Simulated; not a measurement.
# KBiF6: a single-point run

Aim: the field gradients at the nuclei of KBiF6, from a sound single-point run.

Program: an electronic-structure code. Level of theory: DFT, PBE, plane-wave PAW, default files, scalar-relativistic. These are calculated values, not measurements.

## Step 1: Starting point

It takes space group P4_2/mcm (No. 132, tetragonal). The conventional cell has a = 2.850 Å, b = 2.850 Å, c = 5.087 Å, α = 90.00°, β = 90.00°, γ = 90.00°. Around K (site symmetry -42m) lie 8 F at 1.36 to 1.58 Å. Bi (site symmetry mmm) is surrounded by 6 F at 1.07 Å. Around F (site symmetry m2m) lie 1 Bi at 1.07 Å. F (site symmetry m) is surrounded by 1 Bi at 1.07 Å and 1 K at 1.36 Å.

Coordinates:

```xyz
16
Lattice="2.8496 0.0000 0.0000 0.0000 2.8496 0.0000 0.0000 0.0000 5.0873" Properties=species:S:1:pos:R:3 pbc="T T T"
K     1.4248    1.4248    2.5437
K     1.4248    1.4248    0.0000
Bi    0.0000    0.0000    1.2718
Bi    0.0000    0.0000    3.8155
F     2.0897    0.7599    1.2718
F     0.7599    2.0897    1.2718
F     2.0897    2.0897    3.8155
F     0.7599    0.7599    3.8155
F     0.5451    0.5382    2.0148
F     2.3045    2.3114    2.0148
F     0.5451    2.3114    4.5585
F     2.3045    0.5382    4.5585
F     0.5382    2.3045    3.0725
F     2.3114    0.5451    3.0725
F     2.3114    2.3045    0.5289
F     0.5382    0.5451    0.5289
```

## Step 2: The calculation

input.yaml

```yaml
crystal:
  lattice:
    - [2.84963771, 0.0, 0.0]
    - [0.0, 2.84963771, 0.0]
    - [0.0, 0.0, 5.08733709]
  atoms:
    - { symbol: K, position: [0.5, 0.5, 0.5] }
    - { symbol: K, position: [0.5, 0.5, 0.0] }
    - { symbol: Bi, position: [0.0, 0.0, 0.25] }
    - { symbol: Bi, position: [0.0, 0.0, 0.75] }
    - { symbol: F, position: [0.73333122, 0.26666878, 0.25] }
    - { symbol: F, position: [0.26666878, 0.73333122, 0.25] }
    - { symbol: F, position: [0.73333122, 0.73333122, 0.75] }
    - { symbol: F, position: [0.26666878, 0.26666878, 0.75] }
    - { symbol: F, position: [0.19129417, 0.18887697, 0.39604471] }
    - { symbol: F, position: [0.80870583, 0.81112303, 0.39604471] }
    - { symbol: F, position: [0.19129417, 0.81112303, 0.89604471] }
    - { symbol: F, position: [0.80870583, 0.18887697, 0.89604471] }
    - { symbol: F, position: [0.18887697, 0.80870583, 0.60395529] }
    - { symbol: F, position: [0.81112303, 0.19129417, 0.60395529] }
    - { symbol: F, position: [0.81112303, 0.80870583, 0.10395529] }
    - { symbol: F, position: [0.18887697, 0.19129417, 0.10395529] }
kpoints:
  mp_grid: { grid: [4, 4, 2] }
scf:
  occupations: { method: fermi_dirac, width: 0.02 }
  max_iter: 75
hamiltonian:
  xc: pbe
  pseudopotentials: { kind: paw }
output:
  forces: true
  stress: true
  populations: true
  efg:
    quadrupole_moments_barn: { K: 0.0603, Bi: -0.516 }
    contact_densities: true
```

Launch:

```sh
dft run input.yaml --threads 1 --pin off --max-ram 2560MiB --backend cpu --events-out ev --progress --plain --runs-dir out
```

What happens when this is run?

The program finished normally, with warnings (gradients without spin orbit). It gives a pressure of 7549 GPa and a largest force of 277.9 eV/Å, which is large; a structure far from rest gives such values too, whatever the setting.

A unit slip has squeezed all distances to about half. The shortest distance in the input is 1.07 Å, between atoms 4 (Bi) and 11 (F).

Remedy: remove the wrong conversion.

Of two timed runs behind this (inputs of 16 atoms), the shorter took 22 s of wall time and the longer 31 s, on one thread of Arm Neoverse V1. The hosts were shared with other jobs. The program was a development build.
